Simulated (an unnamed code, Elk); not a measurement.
LuSb: Fourier components of the all-electron density

```
Lu Sb
1.0
     0.00000    3.03933    3.03933
     3.03933    0.00000    3.03933
     3.03933    3.03933    0.00000
Lu Sb
1 1
Direct
  0.00000 0.00000 0.00000
  0.50000 0.50000 0.50000
```

Atom numbers follow the list: Lu1, Sb2.

The cell is the one relaxed in the Materials Project (mp-516), not relaxed further here; entries there can be hypothetical.

No spin–orbit coupling, which matters for the heavy atoms here.

Level of theory: Elk 11.2.3 with local patches, DFT, PBE, all-electron APW+lo, Dirac cores, scalar-relativistic bands.

Settings: a Γ-centred 9×9×9 k mesh, Fermi–Dirac smearing of 0.0816 eV, R·Kmax = 8 on the mean sphere radius, lmax = 10, no spin polarisation; the unnamed code's LAPW agrees with Elk's plain run of this crystal in finding no gap (where the two part, Elk's levels and gaps are left out).

|F| is in electrons for the cell listed above (2 atoms), for atoms at rest (no thermal factor, no anomalous dispersion); h k l refer to that cell's reciprocal vectors, one member of each set of equal d and |F|.

| h k l | count | d (Å) | sin θ/λ (1/Å) | F modulus (e) |
| --- | --- | --- | --- | --- |
| 0 1 0 | 8 | 3.5095 | 0.142 | ? |
| 0 1 1 | 6 | 3.0393 | 0.165 | ? |
| 2 1 1 | 12 | 2.1491 | 0.233 | 96.69 |
| 0 1 2 | 24 | 1.8328 | 0.273 | 18.28 |
| 2 0 0 | 8 | 1.7548 | 0.285 | 90.28 |
| 0 2 2 | 6 | 1.5197 | 0.329 | 85.38 |
| 1 -2 0 | 24 | 1.3945 | 0.359 | 16.73 |
| 1 2 3 | 24 | 1.3592 | 0.368 | 80.95 |
| 2 3 3 | 24 | 1.2408 | 0.403 | ? |
| 3 1 3 | 24 | 1.1698 | 0.427 | 15.61 |
| 0 3 0 | 8 | 1.1698 | 0.427 | 15.56 |
| 2 2 4 | 12 | 1.0746 | 0.465 | 71.17 |

Question: Fill in the row 0 1 1.

Answer: |F| = 105.59 e.

Question: Fill in the row 2 3 3.

Answer: |F| = 77.22 e.

Question: Fill in the row 0 1 0.

Answer: |F| = 19.21 e.

Question: What is F(000)?

Answer: The number of electrons in the cell, 122.

Wall time with 2 atoms in the input: unnamed code, 32 s, on one thread (processor not recorded). The unnamed code was a development build.
